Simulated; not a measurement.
## YMoClO$_{4}$ single point

Input file of the program:

```yaml
crystal:
  lattice:
    - [5.17796, 3.66195, 0.0]
    - [5.17796, -3.66195, 0.0]
    - [2.039944, 0.0, -6.618594]
  atoms:
    - { symbol: "Y", position: [0.22105, 0.22105, 0.88962] }
    - { symbol: "Y", position: [0.77895, 0.77895, 0.11038] }
    - { symbol: Cl, position: [0.00979, 0.00979, 0.23778] }
    - { symbol: Cl, position: [0.99021, 0.99021, 0.76222] }
    - { symbol: Mo, position: [0.36315, 0.36315, 0.2692] }
    - { symbol: Mo, position: [0.63685, 0.63685, 0.7308] }
    - { symbol: O, position: [0.2958, 0.2958, 0.5338] }
    - { symbol: O, position: [0.7042, 0.7042, 0.4662] }
    - { symbol: O, position: [0.4583, 0.4583, 0.797] }
    - { symbol: O, position: [0.5417, 0.5417, 0.203] }
    - { symbol: O, position: [0.50958, 0.88778, 0.8468] }
    - { symbol: O, position: [0.11222, 0.49042, 0.1532] }
    - { symbol: O, position: [0.49042, 0.11222, 0.1532] }
    - { symbol: O, position: [0.88778, 0.50958, 0.8468] }
  symmetry: { tolerance: 0.0003 }
kpoints:
  mp_grid: { grid: [5, 5, 4], shift: [0, 0, 0] }
  band_path:
    path:
      - [0.0, 0.0, 0.0]
      - [0.38691781, -0.38691781, 0.0]
      - [-0.38691781, -0.61308219, 0.0]
      - [-0.5, -0.5, 0.0]
      - [0.0, 0.0, 0.0]
      - [-0.5, -0.5, -0.5]
      - [-0.32661704, -0.67338296, -0.5]
      - [0.32661704, -0.32661704, -0.5]
      - [0.0, 0.0, -0.5]
      - [0.0, 0.0, 0.0]
      - [0.0, -0.5, -0.5]
    npoints: 6
magnetization:
  spin_polarized: false
scf:
  occupations: { method: fermi_dirac }
  lower_state_search: "off"
  max_iter: 200
hamiltonian:
  pseudopotentials: { kind: paw }
  xc: r2scan
basis:
  ecutwfc: 500
  fft_grid_basis: typed
output:
  forces: true
  stress: true
  eigenvalues: true
  bader: true
  populations: true
  elf: true
  write_potential: true
  volumetric_format: npy
  dos:
    e_range: [-12, 8]
    de: 0.05
    projected: { site_lists: { Cl: [Cl], Mo: [Mo], O: [O], "Y": ["Y"] } }
checkpoint:
  read: saved_state
```

The saved state is an earlier solution for the same cell, perhaps on another mesh. 

Output (shortened):

```
Pseudopotentials: kind: paw
Pseudopotential: Y, paw, valence charge 11, recommended cutoff 500 eV (meta_gga), Y.paw
Pseudopotential: Cl, paw, valence charge 7, recommended cutoff 500 eV (meta_gga), Cl.paw
Pseudopotential: Mo, paw, valence charge 14, recommended cutoff 500 eV (meta_gga), Mo.paw
Pseudopotential: O, paw, valence charge 6, recommended cutoff 500 eV (meta_gga), O.paw
Functional definition: r2SCAN
  exchange = r2scan_x(k0 = k0, k1 = k1, a1 = a1)
  correlation = r2scan_c
Crystal: 14 atoms, lattice volume = 250.996 Å³
Basis set: ecut = 500 eV, 6375 PW (Γ), exchange–correlation on 192×192×216 points (64 copies of the dense FFT grid, shifted against one another)
Bands: 70, of which v1, the nominal top of the filled ones, is band 56 counted from 1 (55 counted from 0)
Symmetry: 4 space group operations
Space group: C2/m (ITA 12), of the structure as read, at distance tolerance 1.9e-3 Å
k-points: 33 of 100
Initial density: read from a saved state, or passed on in memory by an earlier SCF of this step, an earlier step, the calling program or the single point that the run made first
Functional: x = r2scan, c = r2scan; τ floored in thin density (d = 2e-4 eV/Å³)
SCF iter   1: F=-24387.7813 eV  Δρ=8.17e-4  dr2=9.98e-4  dr2_τ=8.31e-4
SCF iter   2: F=-24387.7819 eV  Δρ=4.60e-4  dr2=2.44e-4  dr2_τ=2.01e-4
SCF iter   3: F=-24387.7820 eV  Δρ=2.41e-4  dr2=7.09e-5  dr2_τ=5.85e-5
SCF iter   4: F=-24387.7817 eV  Δρ=1.20e-4  dr2=2.72e-5  dr2_τ=1.15e-5
SCF iter   5: F=-24387.7817 eV  Δρ=2.52e-5  dr2=2.39e-6  dr2_τ=3.07e-7
SCF iter   6: F=-24387.7817 eV  Δρ=8.32e-6  dr2=1.86e-7  dr2_τ=3.32e-8
SCF iter   7: F=-24387.7817 eV  Δρ=4.60e-6  dr2=5.51e-8  dr2_τ=6.60e-9
Free energy (F): -24387.7817 eV
Harris-Foulkes:  -24387.7817 eV  (|F-HF|=3.20e-8)
Internal energy: -24387.7817 eV  (E = F + TS)
E sigma→0 (E₀):  -24387.7817 eV
Entropy (-TS):    0.0000 eV (-0.000 meV/atom)
Fermi energy:    5.7021 eV
--- Per-component energies (eV) ---
  E_band       = -1153.9514
  E_kinetic    = 3197.0390
  E_local      = -9472.1089  (includes V_loc(G=0)·N_el)
  E_nonlocal   = 811.6440
  E_hartree    = 3456.6282
  E_xc         = -1482.7839
  E_vxc        = -2065.3049  (∫ρ·V_xc dr)
  E_paw        = -14725.0557  (= ΣΔE_a)
  E_vpaw       = -666.9333  (= ΣTr[D̂ρ^β])
  E_aug_tail   = 0.0081  (compensation charges beyond the density's cutoff)
  E_vtau       = 128.4492  (kinetic-family band-sum trace: ∫τ·v_τ [+ j·A + Jᵃ·Aᵃ] dr)
  E_ewald      = -6171.8739
  E_core_change = -1.2787  (= ΣΔE_core)
  E_smearing   =  0.0000  (= −TS)
--- Forces (eV/Å), atoms counted from 1 ---
  atom   1  Y      0.0912     0.0000     0.1449
  atom   2  Y     -0.0912     0.0000    -0.1449
  atom   3  Cl    -0.0557     0.0000     0.2492
  atom   4  Cl     0.0557     0.0000    -0.2492
  atom   5  Mo    -0.0113     0.0000     0.0598
  atom   6  Mo     0.0113     0.0000    -0.0598
  atom   7  O      0.0481     0.0000     0.7346
  atom   8  O     -0.0481     0.0000    -0.7346
  atom   9  O      0.7054     0.0000     0.1221
  atom  10  O     -0.7054     0.0000    -0.1221
  atom  11  O     -0.3117     0.4317     0.2430
  atom  12  O      0.3117     0.4317    -0.2430
  atom  13  O      0.3117    -0.4317    -0.2430
  atom  14  O     -0.3117    -0.4317     0.2430
--- Stress (GPa, compression-positive) ---
       -5.0724       0.0000       0.1074
        0.0000      -4.1947       0.0000
        0.1074       0.0000      -5.1891
  P = ⅓ Tr σ = -4.8187 GPa (-48.187 kbar)
```

Origin: a database entry at a rescaled volume.

The run behind this (14 atoms in its input) took 4.3 min on one thread (processor not recorded). The program was a development build.
